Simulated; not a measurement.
From input file to script: BaSrO2, space group P4/mmm.

```yaml
crystal:
  lattice:
    - [3.841857, 0.0, 0.0]
    - [0.0, 3.841857, 0.0]
    - [0.0, 0.0, 5.427798]
  atoms:
    - { symbol: Ba, position: [0.5, 0.5, 0.5] }
    - { symbol: Sr, position: [0.0, 0.0, 0.0] }
    - { symbol: O, position: [0.5, 0.5, 0.0] }
    - { symbol: O, position: [0.0, 0.0, 0.5] }
kpoints:
  mp_grid: { grid: [5, 5, 3] }
hamiltonian:
  xc: pbesol
  pseudopotentials: { kind: all_electron, lapw: { basis_error: 0.002 } }
scf:
  occupations: { method: fixed }
output:
  eigenvalues: true
```

Launched from the shell:
```console
$ dft run input.yaml --threads 1 --pin off --max-ram 3072MiB --backend cpu --events-out ev --progress --plain --runs-dir out
LAPW: plane waves up to 6.994 Å⁻¹, error target 2.0e-3 eV per atom; small_component_spin mean_spin; O in spheres of 1.280 Å, 6 of its electrons in bands, Dirac shells []; Sr in spheres of 1.434 Å, 26 of its electrons in bands, Dirac shells []; Ba in spheres of 1.434 Å, 28 of its electrons in bands, Dirac shells [] (how accurate: hamiltonian.pseudopotentials.lapw.basis_error, Limitations)
Engine: dft, x86_64-unknown-linux-gnu
Pseudopotentials: kind: all_electron
Pseudopotential: Ba, LAPW, valence charge 28, lapw/all_electron/scalar/gaussian/Ba, Koelling and Harmon's equation, gaussian nucleus
Pseudopotential: Sr, LAPW, valence charge 26, lapw/all_electron/scalar/gaussian/Sr, Koelling and Harmon's equation, gaussian nucleus
Pseudopotential: O, LAPW, valence charge 6, lapw/all_electron/scalar/gaussian/O, Koelling and Harmon's equation, gaussian nucleus
Functional definition: PBEsol
  exchange = pbesol_x
  correlation = pbesol_c
davidson cushion auto → on  (no smearing: the cushion is to keep the highest requested band from converging to the state above it; pin scf.eigensolver.cushion to override)
Crystal: 4 atoms, lattice volume = 80.114 Å³
Basis set: ecut = 186.3733161063609 eV, 481 PW (Γ), exchange–correlation at level 2
Bands: 40, of which v1, the nominal top of the filled ones, is band 33 counted from 1 (32 counted from 0)
Symmetry: 16 space group operations
Space group: P4/mmm (ITA 123), of the structure as read, at distance tolerance 4.3e-5 Å
k-points: 12 of 75
Non-local potential: Ba, projectors of the file, none
Non-local potential: Sr, projectors of the file, none
Non-local potential: O, projectors of the file, none
Initial density: superposition of atomic densities (chi_scale 0.1, normalization cell, long waves kept (reshape's long-wave potential 0.00 eV rms))
Initial wavefunctions: plane waves of lowest kinetic energy (no species holds an atomic orbital)
Functional: x = pbesol(κ = 0.804, μ = 0.12345679012345678), c = pbesol(β = 0.046)
iter 1 solved again at ethr=8.63e-3 eV; its pass at ethr=1.00e-1 eV (dr2=5.70e0 eV) is discarded
SCF iter   1: F=—  HF=-311845.925249 eV  |F-HF|=—  |Δ(HF+E_count)|=         —  Δρ=6.38e-2  dr2=5.69e0  ethr=8.63e-3  ⟨swp⟩=2.0  Hψ=3090  notcnv=0
preconditioner: auto → Resta (q_TF=auto, 2.642 Å⁻¹)  ε∞=2.9  [insulator: Δε(μ)=5.187 eV  Ē_g=16.331 eV  n_scr=28 (ndim 8)  ℏωp=22.7 eV  f_vac=0.000  ε∞_Penn≈2.9]
iter 2 solved again at ethr=5.73e-4 eV; its pass at ethr=8.63e-3 eV (dr2=3.78e-1 eV) is discarded
SCF iter   2: F=—  HF=-311843.365076 eV  |F-HF|=—  |Δ(HF+E_count)|=    2.56e0  Δρ=1.95e-2  dr2=3.78e-1  ethr=5.73e-4  ⟨swp⟩=2.0  Hψ=2649  notcnv=0
SCF iter   3: F=—  HF=-311841.699804 eV  |F-HF|=—  |Δ(HF+E_count)|=    1.67e0  Δρ=2.33e-2  dr2=8.28e-1  ethr=5.73e-4  ⟨swp⟩=3.3  Hψ=1766  notcnv=0
SCF iter   4: F=—  HF=-311841.820447 eV  |F-HF|=—  |Δ(HF+E_count)|=         —  Δρ=1.75e-2  dr2=4.00e-1  ethr=5.73e-4  ⟨swp⟩=3.3  Hψ=1709  notcnv=0
the basis was enlarged: its passes take 87.7 KiB over the memory plan, 1 of 1 planned eigensolver slots
SCF iter   5: F=—  HF=-311841.554049 eV  |F-HF|=—  |Δ(HF+E_count)|=   2.66e-1  Δρ=5.03e-3  dr2=3.16e-2  ethr=5.73e-4  ⟨swp⟩=3.0  Hψ=1498  notcnv=0
SCF iter   6: F=—  HF=-311841.528409 eV  |F-HF|=—  |Δ(HF+E_count)|=   2.56e-2  Δρ=3.79e-3  dr2=2.24e-2  ethr=4.79e-5  ⟨swp⟩=3.1  Hψ=1726  notcnv=0
SCF iter   7: F=—  HF=-311841.521398 eV  |F-HF|=—  |Δ(HF+E_count)|=   7.01e-3  Δρ=9.39e-4  dr2=1.50e-3  ethr=3.40e-5  ⟨swp⟩=3.0  Hψ=1636  notcnv=0
SCF iter   8: F=—  HF=-311841.521131 eV  |F-HF|=—  |Δ(HF+E_count)|=   2.67e-4  Δρ=1.29e-4  dr2=3.35e-5  ethr=2.27e-6  ⟨swp⟩=3.2  Hψ=1709  notcnv=0
SCF iter   9: F=—  HF=-311841.521135 eV  |F-HF|=—  |Δ(HF+E_count)|=   4.23e-6  Δρ=2.51e-5  dr2=1.50e-6  ethr=5.08e-8  ⟨swp⟩=3.1  Hψ=1712  notcnv=0
SCF iter  10: F=—  HF=-311841.521135 eV  |F-HF|=—  |Δ(HF+E_count)|=   1.69e-7  Δρ=8.96e-6  dr2=1.24e-7  ethr=2.27e-9  ⟨swp⟩=3.2  Hψ=1732  notcnv=0
SCF iter  11: F=-311841.521135 eV  HF=-311841.521135 eV  |F-HF|=1.08e-8  |Δ(HF+E_count)|=   3.41e-8  Δρ=2.06e-6  dr2=5.25e-9  ethr=1.88e-10  ⟨swp⟩=3.0  Hψ=1665  notcnv=0
SCF 1 converged in 11 iterations: F = -311841.521135 eV  dr2 = 5.25e-9
SCF converged after 11 iterations
Free energy (F): -311841.521135 eV
Harris-Foulkes:  -311841.521135 eV  (|F-HF|=1.08e-8)
Internal energy: -311841.521135 eV  (E = F + TS)
E sigma→0 (E₀):  -311841.521135 eV
Fermi energy:    9.943253 eV
--- Per-component energies (eV) ---
  E_band       = -4690.125832
  E_kinetic    = 328864.384913
  E_xc         = -8570.312754
  E_electrostatic = -632135.593294  (all electrons and nuclei)
  E_smearing   = -0.000000  (= −TS)
  E_closure    = 0.000000  (closes the sum)
  E_atoms      = -311816.598352  (free atoms, spherical and without spin; not in F)
  Σ components = -311841.521135   (vs F -311841.521135, Δ=0.00e0)
  Basis errors (estimates in eV, not in F): energy 6.7e-4 per atom: plane waves 6.0e-4 (3.2e-4 summed), levels above the bands 0.0e0, relativity 1.2e-7, radial functions 6.7e-5, core shells 3.2e-6; eigenvalues (radial functions only) 1.8e-5; not estimated: angular momenta, meshes, grids; target (lapw.basis_error) 2.0e-3; muffin-tin radii O 1.280 Å, Sr 1.434 Å, Ba 1.434 Å
--- Band table (eV; the first three rows and the last of 12) ---
  k-point 0: bands = ["-238.2402", "-238.2402", "-238.2397", "-224.6124", "-161.8315", "-161.8315", "-161.8305", "-110.4409", "-110.4406", "-110.4406", "-110.4369", "-110.4364", "-70.7713", "-70.7700", "-70.7700", "-70.7598", "-70.7592", "-23.4655", "-15.3270", "-5.6231", "-5.4086", "-5.4086", "-5.3363", "-5.1061", "-0.8018", "-0.2594", "-0.2594", "9.2338", "9.2912", "9.2912", "9.6845", "9.6845", "9.7234", "12.2331", "12.8288", "15.0049", "15.0049", "15.0148", "16.2511", "17.0859"]
  k-point 1: bands = ["-238.2402", "-238.2402", "-238.2397", "-224.6124", "-161.8315", "-161.8315", "-161.8305", "-110.4409", "-110.4406", "-110.4406", "-110.4369", "-110.4364", "-70.7712", "-70.7700", "-70.7700", "-70.7598", "-70.7592", "-23.4648", "-15.3246", "-6.0145", "-5.5072", "-5.4051", "-5.4051", "-4.5936", "-0.3815", "-0.2669", "-0.2669", "8.5258", "8.7356", "9.2088", "9.2088", "9.6375", "9.6375", "12.6791", "13.8923", "13.9573", "15.6160", "16.0022", "16.0022", "17.3449"]
  k-point 2: bands = ["-238.2402", "-238.2402", "-238.2397", "-224.6124", "-161.8315", "-161.8315", "-161.8305", "-110.4409", "-110.4406", "-110.4406", "-110.4369", "-110.4364", "-70.7712", "-70.7700", "-70.7700", "-70.7598", "-70.7592", "-23.4575", "-15.2865", "-6.0359", "-5.5994", "-5.3888", "-5.3019", "-4.7178", "-0.7840", "-0.2268", "-0.1879", "8.6977", "9.0218", "9.0971", "9.1250", "9.2550", "9.6938", "13.1429", "13.8278", "14.5957", "15.3059", "15.7348", "16.8757", "16.9107"]
  k-point 11: bands = ["-238.2402", "-238.2402", "-238.2397", "-224.6124", "-161.8315", "-161.8315", "-161.8305", "-110.4409", "-110.4406", "-110.4406", "-110.4369", "-110.4364", "-70.7711", "-70.7700", "-70.7700", "-70.7599", "-70.7592", "-23.4249", "-15.1243", "-6.0697", "-6.0194", "-5.6718", "-5.0711", "-4.6722", "-1.1005", "-0.8908", "-0.1650", "8.3693", "8.7778", "8.7885", "8.8174", "9.4652", "9.8871", "13.6169", "13.8579", "16.0571", "16.0879", "17.0774", "17.1668", "18.5742"]
```

Script `lapw.py`:
```python
"""BaSrO2 with all its electrons on LAPW."""

import dft
from pymatgen.core import Lattice, Structure
from pymatgen.io.ase import AseAtomsAdaptor

pmg_structure = Structure(
    Lattice([(3.841857, 0.0, 0.0), (0.0, 3.841857, 0.0), (0.0, 0.0, 5.427798)]),
    ["Ba", "Sr", "O", "O"],
    [
        (0.5, 0.5, 0.5),
        (0.0, 0.0, 0.0),
        (0.5, 0.5, 0.0),
        (0.0, 0.0, 0.5),
    ],
)
structure = dft.Crystal.from_ase(AseAtomsAdaptor.get_atoms(pmg_structure))

base = (
    structure.calculation()
    .functional(dft.Functional.PBESOL)
    .kpoints(mesh=(5, 5, 3))
    .occupations("fixed")
    .pseudopotentials("all_electron", lapw=True, basis_error=0.002)
    .band_table()
)
planned = base.session().plan(threads=1)
facts = planned.describe()
print("plan:", facts["n_bands"], "bands,", len(facts["kpoints_frac"]), "k-points, plane waves", facts["n_pw_range"], "grid", facts["fft_dense"])
result = planned.execute()
data = result.report

print(f"free energy      {data['free_energy_ev']:.5f} eV")
print(f"per atom         {data['free_energy_ev'] / len(result.lattice.sites):.5f} eV")
print(f"SCF iterations   {data['n_iterations']}  (converged: {data['converged']})")

gap = None if "band_edges_ev" not in data else data["band_edges_ev"][1] - data["band_edges_ev"][0]
print("gap on the k mesh:", "withheld (metal, or smearing too wide to tell)" if gap is None else f"{gap:.3f} eV")
print("lowest empty less highest filled band, by band count:", round(data["gap_by_band_count_ev"], 3), "eV")

print(base.to_python())

print("band  energy (eV)  occupation, at k =", data["kpoints_frac"][0])
for band, (e, occ) in enumerate(zip(data["eigenvalues_ev"][0], data["occupations"][0]), start=1):
    print(f"{band:4d} {e:12.4f} {occ:9.4f}")

errors = data["lapw_basis_errors"]
print(f"estimated basis error {1000 * errors['total_ev_per_atom']:.3f} meV/atom, target {1000 * errors['basis_error_target_ev_per_atom']:.3f}")
for sphere in errors["spheres"]:
    print(f"  {sphere['species']:2s} muffin-tin radius {sphere['muffin_tin_radius_ang']:.3f} A, core shells {sphere['core_shells']}")
```

```console
$ python lapw.py
plan: 40 bands, 12 k-points, plane waves [454, 481] grid [18, 18, 30]
free energy      -311841.52113 eV
per atom         -77960.38028 eV
SCF iterations   11  (converged: True)
gap on the k mesh: 2.290 eV
lowest empty less highest filled band, by band count: 2.29 eV
(
    az.Lattice.of(((3.841857, 0.0, 0.0), (0.0, 3.841857, 0.0), (0.0, 0.0, 5.427798)))
    .atom("Ba", (0.5, 0.5, 0.5))
    .atom("Sr", (0.0, 0.0, 0.0))
    .atom("O", (0.5, 0.5, 0.0))
    .atom("O", (0.0, 0.0, 0.5))
    .calculation()
    .kpoints(5, 5, 3)
    .functional("pbesol")
    .pseudopotentials(kind="all_electron", lapw=True, basis_error=0.002)
    .occupations(method="fixed")
    .band_table(publish=True)
)

band  energy (eV)  occupation, at k = [0.0, 0.0, 0.0]
   1    -238.2402    2.0000
   2    -238.2402    2.0000
   3    -238.2397    2.0000
   4    -224.6124    2.0000
   5    -161.8315    2.0000
   6    -161.8315    2.0000
   7    -161.8305    2.0000
   8    -110.4409    2.0000
   9    -110.4406    2.0000
  10    -110.4406    2.0000
  11    -110.4369    2.0000
  12    -110.4364    2.0000
  13     -70.7713    2.0000
  14     -70.7700    2.0000
  15     -70.7700    2.0000
  16     -70.7598    2.0000
  17     -70.7592    2.0000
  18     -23.4655    2.0000
  19     -15.3270    2.0000
  20      -5.6231    2.0000
  21      -5.4086    2.0000
  22      -5.4086    2.0000
  23      -5.3363    2.0000
  24      -5.1061    2.0000
  25      -0.8018    2.0000
  26      -0.2594    2.0000
  27      -0.2594    2.0000
  28       9.2338    2.0000
  29       9.2912    2.0000
  30       9.2912    2.0000
  31       9.6845    2.0000
  32       9.6845    2.0000
  33       9.7234    2.0000
  34      12.2331    0.0000
  35      12.8288    0.0000
  36      15.0049    0.0000
  37      15.0049    0.0000
  38      15.0148    0.0000
  39      16.2511    0.0000
  40      17.0859    0.0000
estimated basis error 0.671 meV/atom, target 2.000
  O  muffin-tin radius 1.280 A, core shells 1
  Sr muffin-tin radius 1.434 A, core shells 4
  Ba muffin-tin radius 1.434 A, core shells 6
```

Caveats:
- All-electron totals depend on functional, relativistic treatment and basis; only differences at equal settings carry meaning.
- Along an axis with an odd division the mesh misses the point at one half; a gap read on a finite mesh is an upper bound on this functional's gap.
- Semilocal gaps usually lie well under measured ones.
- This cell is a computed structure, which may not be the phase found in nature.
- Levels are Kohn-Sham eigenvalues on this mesh, without spin-orbit coupling.
- By the engine's processor time: 8.3 s on 1 thread of Intel(R) Xeon(R) Processor @ 2.30GHz, on a shared host, peak memory 0.54 GiB.

(Lines on the test bed's own set-up are left out of the output.)
